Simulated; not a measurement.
A (100) slab of TiPt (Pm-3m (No. 221)), 8 planes, outer planes Pt (top) and Ti (bottom), with 8 atoms (Ti4Pt4) in a surface cell of A = 10.108 Å², as cut from the bulk:

```
CELL_PARAMETERS angstrom
3.17929 0.00000 0.00000
0.00000 3.17929 0.00000
0.00000 0.00000 26.12752
ATOMIC_POSITIONS crystal
Ti 0.50000 0.50000 0.28705
Pt 0.00000 0.00000 0.34790
Ti 0.50000 0.50000 0.40874
Pt 0.00000 0.00000 0.46958
Ti 0.50000 0.50000 0.53042
Pt 0.00000 0.00000 0.59126
Ti 0.50000 0.50000 0.65210
Pt 0.00000 0.00000 0.71295
```

Level of theory: DFT PBE, scalar-relativistic, plane waves, PAW. Cutoff 420 eV; k points 11×11×1 on the computed 8-atom cell (Γ-centred); Gaussian smearing, width 0.10 eV; no spin polarisation. The cell repeats along c with a dipole correction in the vacuum.

Against the same 8 atoms in the bulk, the slab as cut lies 2.710 eV higher and the relaxed slab 2.368 eV higher.

(1) Work out the surface energy before and after relaxation.

(2) What is the ideal work of this cut, per area?

## Answers

(1) The slab has two faces, so γ = (E_slab − N·E_bulk)/(2A), the mean of both. As cut: 2.710/(2 × 10.108) = 0.1341 eV/Å², and 1 eV/Å² = 16.02 J/m², so γ = 2.15 J/m². Relaxed: 2.368/(2 × 10.108) = 0.1171 eV/Å² = 1.88 J/m². Relaxation recovers 13 % of the cost of cutting.

(2) Griffith's ideal work is 2γ: 4.30 J/m² if the new faces stay rigid, 3.75 J/m² if they relax. One thickness was run, 8 planes, so γ can still shift with it.

Wall time of the runs, where recorded: PBE cell relaxation (2 atoms), 9.7 s on 2 threads of Arm Neoverse V2; PBE single point (2 runs, 2 to 8 atoms), 2.1 to 50 s each on one thread (processor not recorded); PBE relaxation (8 atoms), 10 min on one thread (processor not recorded). The times give a sense of scale, and aren't a controlled comparison. Some hosts were shared, so the times are rough. The program was a development build.
